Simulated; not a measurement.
# Screening insulators for a gate stack

Plane-wave DFT, PBE, scalar-relativistic PAW potentials, cutoff 420 eV, no spin-orbit coupling; no spin polarisation. Relaxed crystals; ε∞, Born charges and zone-centre modes by linear response, the static permittivity ε0 as ε∞ plus the sum over polar modes (harmonic, 0 K, means of the diagonal; stability checked at Γ only), gaps on the k mesh. A strong mode gives over 5 % of ε0 − ε∞.

| crystal | k mesh | gap (eV) | ε∞ | largest Born charge (e) | lowest strong polar mode (cm⁻¹) |
| --- | --- | --- | --- | --- | --- |
| Si₃N₄ (P6_3/m) | 6×6×8 | 4.27 | 4.28 | 3.37 | 356 |
| YOF (R-3m) | 6×6×6 | 4.98 | 3.41 | 3.68 | 212 |
| MgO (Fm-3m) | 10×10×10 | 4.46 | 3.24 | 2.00 | 365 |
| BN (F-43m) | 12×12×12 | 4.46 | 4.61 | 1.91 | 1026 |

Order these by static permittivity, and say what decides it.

YOF (R-3m) 14.1, MgO (Fm-3m) 11.2, Si₃N₄ (P6_3/m) 8.2, BN (F-43m) 7.0. The lattice part ε0 − ε∞ is a sum over polar modes of terms that go as (mode charge)²/(Mω² V), with M the moving mass and V the cell volume. Mω² is the mode's spring constant, so weak springs, large Born charges and dense packing raise it. It is largest in YOF (R-3m) (10.7), which also has the lowest strong polar mode.

How thick may each film be at an equivalent oxide thickness of 1 nm, and which holds back direct tunnelling best?

A film of permittivity κ = ε0 and thickness t has the capacitance of SiO₂ (κ = 3.9) of thickness t × 3.9/κ, so t = κ/3.9 nm: Si₃N₄ (P6_3/m) 2.1 nm, YOF (R-3m) 3.6 nm, MgO (Fm-3m) 2.9 nm, BN (F-43m) 1.8 nm. The tunnelling current falls as exp(−2t√(2m*Φ)/ħ), so at fixed capacitance the exponent goes as κ√(m*Φ). Band offsets and tunnelling masses weren't computed; with a barrier in proportion to the gap and equal masses the measure is κ√E_g: YOF (R-3m) 31, MgO (Fm-3m) 24, Si₃N₄ (P6_3/m) 17, BN (F-43m) 15. By it YOF (R-3m) leads, with the highest κ too. A real choice also needs offsets of over 1 eV to both bands of the channel, stability against it, and few traps; Kohn–Sham gaps are too small and ε∞ somewhat too large, and films are often amorphous or of another phase.

Cost: about 29 core-minutes for the runs cited, on Arm Neoverse V1, AMD EPYC 9R45 (Zen 5), Intel Xeon Platinum 8488C (Sapphire Rapids) and other processors (shared hosts).